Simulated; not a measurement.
# Levels of theory for CaC₂ (C2/m)

All numbers come from an electronic-structure code. No spin polarisation and no zero-point or thermal motion.

Structure: CaC₂ (C2/m) from a database structure, at its r2SCAN minimum. Space group C2/m (No. 12), monoclinic; a = 7.167 Å, b = 3.825 Å, c = 7.397 Å, β = 107.0° in the conventional setting, 16.16 Å³ an atom. Around Ca lie 9 C at 2.56–2.92 Å; around C lie 1 C at 1.25 Å and 4 Ca at 2.60–2.78 Å; around C lie 1 C at 1.25 Å and 5 Ca at 2.56–2.92 Å.

Band edges at fixed r2SCAN geometry:
```csv
level,k mesh,gap (eV),kind,edges,least direct gap (eV),rough cost
LDA,8×8×4,2.10,indirect,"(0.365, 3/8, -1/4) → L₂",2.61,16 core-seconds
PBE,8×8×4,2.26,indirect,"(3/8, 3/8, -1/4) → L₂",2.75,24 core-seconds
r2SCAN,8×8×4,2.62,indirect,"(3/8, 3/8, -1/4) → L₂",3.11,30 core-seconds
r2SCANh,4×4×2,3.39,indirect,"(0.365, 3/8, -1/4) → L₂",3.91,5 core-minutes
HSE06,4×4×2,3.59,indirect,"(0.365, 3/8, -1/4) → L₂",4.14,4 core-minutes
DDH-PBE0,4×4×2,4.38,indirect,Γ → L₂,4.97,5 core-minutes
PBE0,4×4×2,4.32,indirect,Γ → L₂,4.90,4 core-minutes
```
PBE: smearing of 0.02 eV; the others have fixed occupations.
Wave cutoffs: 420 eV, 500 eV (r2SCAN, r2SCANh).
Points off the special ones are mesh points or PBE's searched band edges, reused at the other levels.
Costs come from shared machines and give only the order; PBE's includes the band path. The runs had 4 threads of Intel(R) Xeon(R) Platinum 8259CL CPU @ 2.50GHz (Skylake/Cascade Lake), on a shared host.

With HSE06 the valence top lies at k = (0.365, 3/8, -1/4) and the conduction bottom at L₂, 3.59 eV higher; the smallest vertical gap, at L₂, is 4.14 eV.

r2SCAN covers 27 % of the step from PBE to HSE06, while HSE06 needs about 7 times r2SCAN's rough cost (on a coarser mesh). Among these functionals the gap stays indirect.

On the PBEsol cell (a = 7.067 Å, b = 3.777 Å, c = 7.348 Å, β = 106.9°), with PBEsol: The zone-centre optical frequencies run from 92 to 1886 cm⁻¹, none imaginary (the rest of the zone wasn't tested). The long-range field leaves the highest mode where it is. The clamped-ion dielectric constant comes out as a tensor with principal values 3.70, 4.21, 4.35. With the ions relaxed, ε⁰ is a tensor with principal values 8.4, 9.1, 10.1. Born charges, averaged over directions: Ca +2.29, C -1.16 to -1.13 e.

Coordinates of k points refer to the reciprocal vectors of the primitive cell of the runs.
